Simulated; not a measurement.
**ZrRu (Pm-3m): elasticity against pressure**

```yaml
crystal:
  lattice:
    - [3.23201, 0.00000, 0.00000]
    - [0.00000, 3.23201, 0.00000]
    - [0.00000, 0.00000, 3.23201]
  atoms:
    - { symbol: Zr, position: [0.50000, 0.50000, 0.50000] }
    - { symbol: Ru, position: [0.00000, 0.00000, 0.00000] }
```

This is the zero-pressure cell. At each pressure cell and atoms are relaxed in this structure, and the constants are slopes of the stress at strains of ±0.005 with relaxed ions (the coefficients that govern stability under load). Level: PBEsol, PAW on the program's default frozen-core files (fitted under PBE), scalar-relativistic; k mesh 14×14×14, strains of ±0.005, Fermi-Dirac smearing of 0.100 eV, cutoff 420 eV. P is the pressure of the relaxed cell, less that of this one.

| P (GPa) | V/V₀ | C11 (GPa) | C12 (GPa) | C44 (GPa) |
| --- | --- | --- | --- | --- |
| 0.00 | 1.0000 | 353.8 | 120.6 | 67.1 |
| 0.97 | 0.9952 | 359.1 | 123.9 | 68.3 |
| 1.99 | 0.9902 | 364.6 | 127.4 | 69.6 |
| 4.00 | 0.9808 | 375.4 | 134.3 | 72.1 |
| 7.04 | 0.9674 | 391.3 | 144.6 | 75.8 |
| 10.00 | ? | ? | ? | ? |
| 15.00 | 0.9361 | 431.2 | 171.5 | 85.4 |

Q: Does the bulk modulus from the constants agree with the pressure-volume curve?

A: A third-order Birch-Murnaghan fit to the volumes shown (F against f, f = [(V₀/V)^(2/3) − 1]/2) gives B₀ = 198.3 GPa and B′ = 4.1. Its −V dP/dV stands beside (C11 + 2C12)/3:

```csv
P (GPa),from P(V),from the constants
0.00,198.3,198.3
0.97,202.3,202.3
1.99,206.4,206.5
4.00,214.6,214.7
7.04,226.8,226.8
15.00,258.2,258.0
```

Q: What are the pressure derivatives at zero pressure?

A: Slopes at V₀ of quadratic fits in −ln(V/V₀) through the first four rows shown, divided by B₀: dC11/dP = 5.5, dC12/dP = 3.4, dC44/dP = 1.3. The mean slopes up to 2.0 GPa are 5.5, 3.4, 1.3; curvature and scatter of the constants part the two. The combination (dC11/dP + 2 dC12/dP)/3 = 4.1 stands against B′.

Q: Fill the row at 10.00 GPa.

A: Cubic fits in −ln(V/V₀) through all rows shown give C11 = 406.4, C12 = 154.7, C44 = 79.4 GPa. Computed: V/V₀ = 0.9552, C11 (GPa) = 406.4, C12 (GPa) = 154.6, C44 (GPa) = 79.4.

Q: Does a shear stiffness soften?

A: C44 goes from 67.1 to 85.4 GPa; (C11 − C12)/2 goes from 116.6 to 129.9 GPa. Neither ends more than 3 % under its start, and the lattice stays mechanically stable over this range.

Keep in mind: no other phase was computed; many crystals of this kind change structure within this range, and rows or crossings beyond such a change describe a metastable lattice; frozen-core PAW files fitted under PBE, their cores solved anew for the functional of the run; responses of metals move with mesh and smearing; the softest shear constant rests on one k mesh, and a soft shear can herald a distortion on cooling; phonons weren't checked at these pressures.

Wall times with 2 atoms in the input: PBEsol relaxation (7 runs), 8.2 to 12 s each; PBEsol elastic-constant run (7 runs), 24 to 26 s each. They ran on one thread of Intel Xeon 6975P-C (Granite Rapids). Launch command: `dft run input.yaml --threads 1 --pin off --max-ram 3072MiB --backend cpu --events-out ev --progress --plain --runs-dir out`. Each time covers all that its run computed. The hosts were shared, and the program was a development build.
